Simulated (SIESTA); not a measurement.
Mg2Ge under changes of volume

One of the cells (22.053 Å³/atom); the others are scaled copies at fixed shape and fractional positions:

```
CELL_PARAMETERS angstrom
0.00000 3.21012 3.21012
3.21012 0.00000 3.21012
3.21012 3.21012 0.00000
ATOMIC_POSITIONS crystal
Ge 0.00000 0.00000 0.00000
Mg 0.75000 0.75000 0.75000
Mg 0.25000 0.25000 0.25000
```

```yaml
Program: SIESTA 5.4.2
Functional: PBEsol
Potentials_or_basis: PseudoDojo 0.4 standard (PBEsol files)
Basis: DZP (energy shift 0.003 Ry; two zetas on semicore shells)
Grid_cutoff: 800 Ry
Energy_shift: 0.003 Ry
k_mesh: 7 × 7 × 7
Occupations: fermi-dirac, width 0.05 eV
Spin: no spin polarisation
```

```tsv
volume (Å³/atom)	energy over the lowest point (meV/atom)	pressure (GPa)	gap on the mesh (eV)
20.324	18.38	4.1	0.10
20.756	8.99	2.8	0.12
21.188	?	?	?
22.053	0.00	-0.4	0.18
22.486	2.28	-1.3	0.20
22.918	6.82	-2.1	0.22
```

Q: What does the run at 21.188 Å³/atom give?

A: Energy over the lowest point 3.00 meV/atom; pressure 1.6 GPa; gap on the mesh 0.14 eV.

Worked out: A Birch-Murnaghan fit of order 3 (a polynomial in V^(-2/3)) to the other rows has its minimum at 21.86 Å³/atom with B0 = V·E''(V) = 48 GPa and B' = 4.6. It gives 3.03 meV/atom at 21.188 Å³/atom, against the run's 3.00, and -dE/dV = 1.6 GPa, against 1.6. A straight line through the other rows of the gap, of slope 0.997 eV per unit of ln V, gives 0.14 eV, against the run's 0.14.

Energies are extrapolated to zero smearing.

Caveats: an odd mesh through Γ misses points on the zone boundary, where band edges often lie; the basis of atomic orbitals isn't converged, which shifts pressures, moduli and gaps. Spin-orbit coupling on Ge is left out.

Time and hardware: 6 timed runs behind this (PBEsol single point; inputs of 3 atoms) needed 33 to 38 s of wall time each (median 36 s), on one thread of Arm Neoverse V2. Launch command of the longest: `siesta < Mg2Ge.fdf > Mg2Ge.out 2>&1`. The hosts were shared with other jobs.
